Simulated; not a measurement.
# Gradients around a point defect in SnS with oxygen replacing S

Defect: oxygen replacing S, neutral cell, 54 atoms; a supercell of SnS (rock salt type, Fm-3m) built from a Materials Project structure (computed, not necessarily an observed phase), with the ions relaxed around the defect (PBE).

```
Sn O S
1.0
     0.00000    8.71591    8.71591
     8.71591    0.00000    8.71591
     8.71591    8.71591    0.00000
Sn O S
27 1 26
Direct
  0.16635 0.16635 0.16635
  0.16635 0.16635 0.50094
  0.15483 0.15483 0.84517
  0.16635 0.50094 0.16635
  0.16766 0.50000 0.50000
  0.16766 0.50000 0.83234
  0.15483 0.84517 0.15483
  0.16766 0.83234 0.50000
  0.15483 0.84517 0.84517
  0.50094 0.16635 0.16635
  0.50000 0.16766 0.50000
  0.50000 0.16766 0.83234
  0.50000 0.50000 0.16766
  0.50000 0.50000 0.50000
  0.50000 0.50000 0.83234
  0.50000 0.83234 0.16766
  0.50000 0.83234 0.50000
  0.49906 0.83365 0.83365
  0.84517 0.15483 0.15483
  0.83234 0.16766 0.50000
  0.84517 0.15483 0.84517
  0.83234 0.50000 0.16766
  0.83234 0.50000 0.50000
  0.83365 0.49906 0.83365
  0.84517 0.84517 0.15483
  0.83365 0.83365 0.49906
  0.83365 0.83365 0.83365
  0.00000 0.00000 0.00000
  0.00000 0.00000 0.33327
  0.00000 0.00000 0.66673
  0.00000 0.33327 0.00000
  0.00061 0.33313 0.33313
  0.00000 0.33327 0.66673
  0.00000 0.66673 0.00000
  0.00000 0.66673 0.33327
  0.99939 0.66687 0.66687
  0.33327 0.00000 0.00000
  0.33313 0.00061 0.33313
  0.33327 0.00000 0.66673
  0.33313 0.33313 0.00061
  0.33313 0.33313 0.33313
  0.32900 0.32900 0.67100
  0.33327 0.66673 0.00000
  0.32900 0.67100 0.32900
  0.32900 0.67100 0.67100
  0.66673 0.00000 0.00000
  0.66673 0.00000 0.33327
  0.66687 0.99939 0.66687
  0.66673 0.33327 0.00000
  0.67100 0.32900 0.32900
  0.67100 0.32900 0.67100
  0.66687 0.66687 0.99939
  0.67100 0.67100 0.32900
  0.66687 0.66687 0.66687
```

Atoms are numbered from 1 in the order listed; like atoms form one site, named after its first atom.

The defect sits at fractional position (0.0000, 0.0000, 0.0000).

Method: Kohn–Sham DFT, PBE, plane waves and PAW, scalar-relativistic, 420 eV cutoff, Γ-centred 2×2×2 k-points, Fermi–Dirac smearing 0.01 eV.

C_Q = eQV_zz/h, which is 24.18 MHz for Q = 1 b and V_zz = 10²¹ V/m²; η = (V_xx − V_yy)/V_zz.

Moments used: Q(17O) = -25.58 mb; Q(33S) = -69.40 mb. A dash for C_Q marks nuclei without such a moment.

Problem. What gradients do the nuclei at and around the defect feel?

Solution. The run is not spin-polarised.

| site | atoms alike | distance (Å) | V_zz (10²¹ V/m²) | η | C_Q (MHz) |
| --- | --- | --- | --- | --- | --- |
| O | 1 | 0.00 | 0.00 | – | 0 |
| Sn3 | 6 | 2.70 | 3.64 | 0.00 | – |
| S29 | 12 | 4.11 | -1.42 | 0.53 | 2.38 |
| Sn1 | 8 | 5.02 | -0.033 | 0.00 | – |
| S42 | 6 | 5.74 | -0.69 | 0.00 | 1.16 |
| Sn5 | 12 | 6.50 | -0.36 | 0.21 | – |
| S32 | 8 | 7.12 | 0.097 | 0.00 | -0.162 |
| Sn14 | 1 | 8.72 | 0.00 | – | – |

In the pure host every site is cubic and has no gradient, so all of these come from the defect and its images; values under about 0.05 can also be noise of the relaxation.

The impurity has 6 Sn at 2.70 Å.

The defect repeats with the cell of 54 atoms, so it feels its images. Sn5, S32 and Sn14 lie about as near to a second image as to the first, so V_zz and η there (zeros too) aren't those beside a lone defect. The relaxation keeps the site symmetry m-3m of the start, so the impurity can't leave its site; a start off the site could end lower. Without spin–orbit coupling (the program notes it for Sn) the gradients can shift by some per cent, and by up to a factor of two as the program warns. With a gap of 0.5 eV on this mesh, small gradients can still move by 0.1 × 10²¹ V/m² or more as the k-mesh gets denser.

The relaxation (3 steps) took 3.3 min of wall time (13 min of CPU time) and 6.5 GiB at its peak, on 4 threads of Arm Neoverse N1 (aarch64; 36 cores open to the job, memory cap 8.0 GiB, no GPU), a shared host with a load of 0.9 a core.
